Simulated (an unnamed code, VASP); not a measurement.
Two plane-wave programs on K

INCAR

```
  ALGO = Normal
  EDIFF = 1E-7
  ENCUT = 520
  GGA = PE
  ISIF = 2
  ISMEAR = -1
  LASPH = T
  LCHARG = T
  LELF = T
  LREAL = F
  LVHAR = T
  LWAVE = F
  NBANDS = 30
  NELM = 60
  PREC = Accurate
  SIGMA = 0.05
```

KPOINTS

```
k-points
0
Gamma
  4 4 3
```

POSCAR

```
K
1.0
    4.4597690000     -6.5032270000      0.0000000000
    4.4597690000      6.5032270000      0.0000000000
    0.0000000000      0.0000000000      8.6591200000
K
5
Direct
    0.0035830000      0.4938690000      0.2489140000
    0.5001900000     -0.0001470000      0.2558050000
    0.5085680000     -0.0001600000      0.7421650000
    0.0032290000      0.5050640000      0.7439430000
   -0.0031640000     -0.0034280000     -0.0057070000
```

Contents of input.yaml:

```yaml
crystal:
  lattice:
    - [4.459769, -6.503227, 0.0]
    - [4.459769, 6.503227, 0.0]
    - [0.0, 0.0, 8.65912]
  atoms:
    - { symbol: K, position: [0.003583, 0.493869, 0.248914] }
    - { symbol: K, position: [0.50019, -0.000147, 0.255805] }
    - { symbol: K, position: [0.508568, -0.00016, 0.742165] }
    - { symbol: K, position: [0.003229, 0.505064, 0.743943] }
    - { symbol: K, position: [-0.003164, -0.003428, -0.005707] }
hamiltonian:
  xc: pbe
  pseudopotentials: { kind: paw }
kpoints:
  mp_grid: { grid: [4, 4, 3] }
scf:
  occupations: { method: fermi_dirac, width: 0.05 }
output:
  forces: true
  stress: true
  eigenvalues: true
```

Change from the starting cell: atoms moved at random, drawn with an rms of 0.05 Å.

Alike in both runs: task single point; functional PBE; k mesh 4 × 4 × 3; occupations fermi-dirac, width 0.05 eV; no spin polarisation.

|  | VASP | unnamed code |
| --- | --- | --- |
| version | VASP 6.6.1 | unnamed code |
| potentials or method | VASP PAW PBE potentials, release 64 (K_sv) | unnamed-code PAW |
| plane-wave cutoff (eV) | 520 | 420 |
| valence electrons in the cell | 45 | 45 |

|  | VASP | unnamed code | unnamed code less VASP |
| --- | --- | --- | --- |
| gap on the k mesh at the Fermi level (eV) | none | none | - |
| pressure (GPa) | 0.0 | 0.0 | +0.01 |
| largest component of the traceless stress (GPa) | 0.14 | 0.14 | 0.000 |
| rms of the force components (eV/Å) | 0.016 | 0.016 | -0.0001 |

Atom by atom the forces differ by 0.000 eV/Å (rms over components). A gap of «none» marks a metal or a gap that the smearing closes.

Cost of the runs:

- unnamed code: 26 s of wall time on 2 threads of an Intel Xeon at 2.5 GHz (Skylake/Cascade Lake), started by `dft run input.yaml --threads 2 --pin off --max-ram 5120MiB --backend cpu --events-out ev --progress --plain --runs-dir out`.

Each time is that of a single run on a host shared with other jobs, which can slow it. A time includes anything else that the run computed. The unnamed code was a development build. These times show the scale of the cost.
